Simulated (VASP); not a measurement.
# TaC: relaxed cell and band gap, by functional

TaC, Fm-3m (no. 225), 2 atoms in the cell.

| Functional | Volume (Å³/atom) | Change from the starting volume (fraction) | Gap, path and mesh (eV) | Time (s) |
|---|---|---|---|---|
| sregTM v2 | 11.14 | 0.014 | 0.00 | 126 |
| MS-PBEl | 11.07 | 0.008 | 0.00 | 143 |
| MS-RPBEl | 11.10 | 0.010 | 0.00 | 140 |
| MS-B86bl | 11.08 | 0.008 | 0.00 | 146 |
| rMS-PBEl | 11.07 | 0.008 | 0.00 | 131 |

## Input of the first row

INCAR.step1:
```
  ALGO = Normal
  EDIFF = 1E-5
  ENCUT = 600
  GGA = PE
  GGA_COMPAT = F
  ISIF = 2
  ISMEAR = 0
  KPAR = 2
  LASPH = T
  LCHARG = F
  LREAL = F
  LWAVE = T
  NELM = 150
  PREC = Accurate
  SIGMA = 0.02
```

INCAR.step2:
```
  ALGO = Normal
  EDIFF = 1E-7
  EDIFFG = -0.005
  ENCUT = 600
  GGA_COMPAT = F
  IBRION = 2
  ISIF = 3
  ISMEAR = 0
  ISTART = 1
  KPAR = 2
  LASPH = T
  LCHARG = F
  LMIXTAU = T
  LREAL = F
  LWAVE = F
  METAGGA = SREGTM2
  NELM = 150
  NSW = 60
  PREC = Accurate
  SIGMA = 0.02
```

INCAR.step3, as INCAR.step2 but for:
```
- ISTART = 1
- NSW = 60
+ NSW = 40
```

INCAR.step4, as INCAR.step3 but for:
```
- EDIFFG = -0.005
- IBRION = 2
- ISIF = 3
- NSW = 40
+ ISIF = 2
+ NBANDS = 14
```

KPOINTS:
```
k-points
0
Gamma
  8 8 8
```

KPOINTS_OPT:
```
path GXWKGLUWLK,UX
8
line-mode
reciprocal
 0.0000000000  0.0000000000  0.0000000000  G
 0.5000000000  0.0000000000  0.5000000000  X

 0.5000000000  0.0000000000  0.5000000000  X
 0.5000000000  0.2500000000  0.7500000000  W

 0.5000000000  0.2500000000  0.7500000000  W
 0.3750000000  0.3750000000  0.7500000000  K

 0.3750000000  0.3750000000  0.7500000000  K
 0.0000000000  0.0000000000  0.0000000000  G

 0.0000000000  0.0000000000  0.0000000000  G
 0.5000000000  0.5000000000  0.5000000000  L

 0.5000000000  0.5000000000  0.5000000000  L
 0.6250000000  0.2500000000  0.6250000000  U

 0.6250000000  0.2500000000  0.6250000000  U
 0.5000000000  0.2500000000  0.7500000000  W

 0.5000000000  0.2500000000  0.7500000000  W
 0.5000000000  0.5000000000  0.5000000000  L

 0.5000000000  0.5000000000  0.5000000000  L
 0.3750000000  0.3750000000  0.7500000000  K

 0.6250000000  0.2500000000  0.6250000000  U
 0.5000000000  0.0000000000  0.5000000000  X
```

POSCAR.step1:
```
TaC
1.0
    0.0000000000      2.2230000000      2.2230000000
    2.2230000000      0.0000000000      2.2230000000
    2.2230000000      2.2230000000      0.0000000000
Ta C
1 1
Direct
    0.0000000000      0.0000000000      0.0000000000
    0.5000000000      0.5000000000      0.5000000000
```

Commands (each step's output is kept before the next begins):
```
cat potpaw_PBE.64/Ta_pv/POTCAR potpaw_PBE.64/C/POTCAR > POTCAR
cp INCAR.step1 INCAR
cp POSCAR.step1 POSCAR
mpirun -np 2 vasp_std > vasp.out
cp INCAR.step2 INCAR
mpirun -np 2 vasp_std > vasp.out
cp CONTCAR POSCAR
rm WAVECAR CHG
cp INCAR.step3 INCAR
mpirun -np 2 vasp_std > vasp.out
cp CONTCAR POSCAR
rm WAVECAR CHG
cp INCAR.step4 INCAR
mpirun -np 2 vasp_std > vasp.out
```

Changes of the last row against the first:
```
(steps 2 and 3 and 4)
- METAGGA = SREGTM2
+ METAGGA = RMSPBEL
```

VASP 6.6.1 took 126 s on 2 cores (Intel Xeon 6975P-C (Granite Rapids)), a shared host.
